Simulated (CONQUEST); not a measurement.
**BAsO4 under changes of volume**

One of the cells (11.255 Å³/atom); the others are scaled copies at fixed shape and fractional positions:

```
As O B
1.0
     4.45800    0.00000    0.00000
     0.00000    4.45800    0.00000
     0.00000    0.00000    6.79600
As O B
2 8 2
Cartesian
  0.0000 0.0000 0.0000
  2.2290 2.2290 3.3980
  1.0699 2.9423 2.4466
  3.2989 0.7133 5.8446
  1.5157 1.0699 4.3494
  3.7447 3.2989 0.9514
  1.1591 3.7447 5.8446
  3.3881 1.5157 2.4466
  0.7133 1.1591 0.9514
  2.9423 3.3881 4.3494
  0.0000 2.2290 1.6990
  2.2290 0.0000 5.0970
```

| Property | Result |
| --- | --- |
| Program | CONQUEST 1.3 |
| Functional | PBE |
| Potentials or basis | PseudoDojo NC PBE, DZP, grid of 48 × 48 × 72 points |
| k mesh | 6 × 6 × 4 |
| Occupations | fermi-dirac, width 0.05 eV |
| Spin | no spin polarisation |

| volume (Å³/atom) | energy over the lowest point (meV/atom) | pressure (GPa) | gap on the mesh (eV) | largest force (eV/Å) |
| --- | --- | --- | --- | --- |
| 10.580 | ? | ? | ? | ? |
| 10.805 | 97.44 | 25.1 | 5.69 | 3.495 |
| 11.030 | 65.68 | 20.2 | 5.46 | 3.180 |
| 11.255 | 40.53 | 15.6 | 5.25 | 2.896 |
| 11.480 | 21.57 | 11.5 | 5.04 | 2.659 |
| 11.705 | 8.27 | 7.6 | 4.84 | 2.441 |
| 11.930 | 0.00 | 4.3 | 4.65 | 2.277 |

Problem. What does the run at 10.580 Å³/atom give?

Solution. Energy over the lowest point 136.60 meV/atom; pressure 30.9 GPa; gap on the mesh 5.92 eV; largest force 3.878 eV/Å.

Worked out: A Birch-Murnaghan fit of order 3 (a polynomial in V^(-2/3)) to the other rows has its minimum at 12.22 Å³/atom, just outside them, with B0 = V·E''(V) = 162 GPa and B' = 3.7 at fixed shape and positions, which overstates the stiffness. It gives 136.60 meV/atom at 10.580 Å³/atom, against the run's 136.60, and -dE/dV = 30.7 GPa, against 30.9. A straight line through the other rows of the gap, of slope -10.5 eV per unit of ln V, extrapolates to 5.90 eV, against the run's 5.92.

Energies are extrapolated to zero smearing.

Caveats: the basis of atomic orbitals isn't converged, which shifts pressures, moduli and gaps; forces of over 1 eV/Å show positions far from the minimum, so gaps and moduli don't describe the material at rest.

A mesh can miss the band edges. Spin-orbit coupling on As is left out.

Run times: 7 timed runs behind this (PBE equation of state) needed 1.9 to 2.1 min of wall time each (median 2 min), on one thread of Intel Xeon 6975P-C (Granite Rapids). Launch command: `OMP_NUM_THREADS=1 Conquest`. The hosts were shared with other jobs, which can slow a run.
